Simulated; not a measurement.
A plane-wave DFT run (scalar-relativistic PAW potentials unless the input names others): input and command.

```yaml
crystal:
  lattice:
    - [4.0546560487, 0.0, 0.0]
    - [-2.0273280244, 3.5114351418, 0.0]
    - [0.0, 0.0, 6.4907642878]
  atoms:
    - { symbol: Mg, position: [0.6666666667, 0.3333333333, 0.4970164499] }
    - { symbol: Mg, position: [0.3333333333, 0.6666666667, 0.9970164499] }
    - { symbol: S, position: [0.3333333333, 0.6666666667, 0.3779825501] }
    - { symbol: S, position: [0.6666666667, 0.3333333333, 0.8779825501] }
basis:
  ecutwfc: 420
  ecutrho_ratio: 1
kpoints:
  mp_grid: { grid: [6, 6, 4] }
hamiltonian:
  xc: lda
scf:
  occupations: { method: gaussian, width: 0.02 }
  max_iter: 75
output:
  forces: true
  eigenvalues: true
  stress: true
```

```bash
dft run input.yaml --threads 1 --pin off --max-ram 2560MiB --backend cpu --events-out ev --progress --plain --runs-dir out
```

Abridged log:
```
Pseudopotentials: kind: paw
Pseudopotential: Mg, paw, valence charge 10, recommended cutoff 420 eV (normal)
Pseudopotential: S, paw, valence charge 6, recommended cutoff 420 eV (normal)
Functional definition: SPW92
Crystal: 4 atoms, lattice volume = 92.413 Å³
Basis set: ecut = 420 eV, 1797 PW (Γ)
Bands: 20, of which v1, the nominal top of the filled ones, is band 16 counted from 1 (15 counted from 0)
Symmetry: 12 space group operations
Space group: P63mc (ITA 186), of the structure as read, at distance tolerance 4.5e-5 Å
k-points: 21 of 144 (time reversal used)
Initial density: superposition of atomic densities (neutral atoms: chi_scale 0, normalization atom), corrected by the library's trained network
Initial wavefunctions: pseudopotential atomic-orbital guess
Functional: x = slater, c = lda
SCF iter   1: F=—  HF=-5548.249201 eV  |F-HF|=—  |Δ(HF+E_count)|=         —  Δρ=5.83e-3  dr2=2.37e-2  ethr=1.77e-3  ⟨swp⟩=6.2  Hψ=2180  notcnv=0
SCF iter   2: F=—  HF=-5548.235531 eV  |F-HF|=—  |Δ(HF+E_count)|=   1.37e-2  Δρ=2.91e-3  dr2=6.89e-3  ethr=7.39e-5  ⟨swp⟩=2.7  Hψ=961  notcnv=0
SCF iter   3: F=—  HF=-5548.232963 eV  |F-HF|=—  |Δ(HF+E_count)|=   2.57e-3  Δρ=5.32e-4  dr2=1.77e-4  ethr=2.15e-5  ⟨swp⟩=3.0  Hψ=836  notcnv=0
SCF iter   4: F=—  HF=-5548.232939 eV  |F-HF|=—  |Δ(HF+E_count)|=   2.37e-5  Δρ=1.23e-4  dr2=2.75e-5  ethr=5.54e-7  ⟨swp⟩=2.0  Hψ=588  notcnv=0
SCF iter   5: F=—  HF=-5548.232929 eV  |F-HF|=—  |Δ(HF+E_count)|=   9.93e-6  Δρ=2.63e-5  dr2=4.82e-7  ethr=8.59e-8  ⟨swp⟩=2.0  Hψ=556  notcnv=0
SCF iter   6: F=-5548.232929 eV  HF=-5548.232929 eV  |F-HF|=5.45e-8  |Δ(HF+E_count)|=   2.71e-7  Δρ=8.90e-6  dr2=7.36e-8  ethr=3.13e-10  ⟨swp⟩=6.0  Hψ=1999  notcnv=0
SCF 1 converged in 6 iterations: F = -5548.232929 eV  dr2 = 7.36e-8
SCF converged after 6 iterations
Free energy (F): -5548.232929 eV
Harris-Foulkes:  -5548.232929 eV  (|F-HF|=5.45e-8)
Internal energy: -5548.232929 eV  (E = F + TS)
E sigma→0 (E₀):  -5548.232929 eV
Fermi energy:    4.412068 eV
--- Forces (eV/Å), atoms counted from 1 ---
  atom   1  Mg     0.00000000     0.00000000     0.00729775
  atom   2  Mg     0.00000000     0.00000000     0.00729775
  atom   3  S      0.00000000     0.00000000    -0.00738087
  atom   4  S      0.00000000     0.00000000    -0.00738087
--- Stress (GPa, compression-positive) ---
       -0.458089       0.000000       0.000000
        0.000000      -0.458089       0.000000
        0.000000       0.000000      -0.429367
  P = ⅓ Tr σ = -0.4485 GPa (-4.485 kbar)
```

Task: What should be changed?

Result: The fault is a density cutoff too low for products of the waves, which reach up to 4 times the waves' cutoff (basis.ecutrho_ratio: not typed → 1, the first being the value of the sound run). Setting it back cures it. The log, from which this was withheld above, says: «Warning: basis.ecutrho_ratio = 1 (ecutrho = 420 eV) is below the records' recommended 1680 eV» «settings of this run that can trade accuracy for cost: basis.ecutrho_ratio < 4. Do not mix this run's numbers with those of runs without the same settings; the input reference describes each key» The run converged all the same, with an energy at zero smearing 59.38 meV/atom below the reference's, pressure -0.45 GPa, largest force 0.007 eV/Å, gap on the mesh 3.09 eV, so convergence alone doesn't show that an input is right. A reference run from the same start on usual settings converged with pressure -3.02 GPa, largest force 0.005 eV/Å, gap on the mesh 3.09 eV.

The run took 2 s on 1 thread of Arm Neoverse V2 (shared host), peak memory 0.3 GiB.